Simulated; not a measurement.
Sr3GeO5: ¹⁷O NMR of the central transition

Cell: a computed structure from the Materials Project (it need not be an observed phase), atoms as given.

Space group P4/ncc:1 (No. 130); a = 6.9626, c = 11.3418 Å.

```csv
site,Wyckoff,site symmetry,x,y,z
Sr1,4c,4..,0.0000,0.5000,0.9926
Sr3,8f,..2,0.1816,0.1816,0.2500
Ge,4b,-4..,0.0000,0.0000,0.0000
O17,4c,4..,0.0000,0.5000,0.2557
O19,16g,1,0.1397,0.1412,0.9026
```

One atom of each set is listed.

Level of theory: DFT, PBE, plane waves and PAW, scalar-relativistic, 420 eV cutoff, Γ-centred 3×3×2 k-points, Fermi–Dirac smearing 0.02 eV.

¹⁷O has I = 5/2 and Q = -25.58 mb (Pyykkö 2018); at 21.1 T its Larmor frequency is ν₀ = 121.8 MHz. Only the quadrupole interaction is simulated: positions count from each site's isotropic chemical shift, and J coupling is left out, as are shift anisotropy and dipolar coupling, which fast spinning averages.

The O sites: O17 (4 atoms; 6 Sr at 2.55–2.98 Å); O19 (16 atoms; 1 Ge at 1.77 Å; also 5 Sr at 2.46–2.94 Å).

Fitted components of the simulated spectrum:

```
component  |C_Q| (MHz)     η
        A         1.28  0.00
        B         4.75  0.20
```

Question: Which site most likely gives which component?

Answer: By the calculation, A is O17, B is O19. An axis of threefold or higher order runs through O17, so V_zz lies along it and η is zero. At O19 V_zz points along its bond to Ge (within 4°). Like point charges on the first shell alone (each adding as 1/d³) would give the same order.

Without spin–orbit coupling (the program notes it for Sr) the gradients can shift by some per cent, and by up to a factor of two, as the program warns.

The run took 72 s of wall time (72 s of CPU time) and 1.1 GiB at its peak, on 1 thread of Arm Neoverse V2 (aarch64; 8 cores open to the job, memory cap 2.5 GiB, no GPU), a shared host with a load of 0.9 a core.
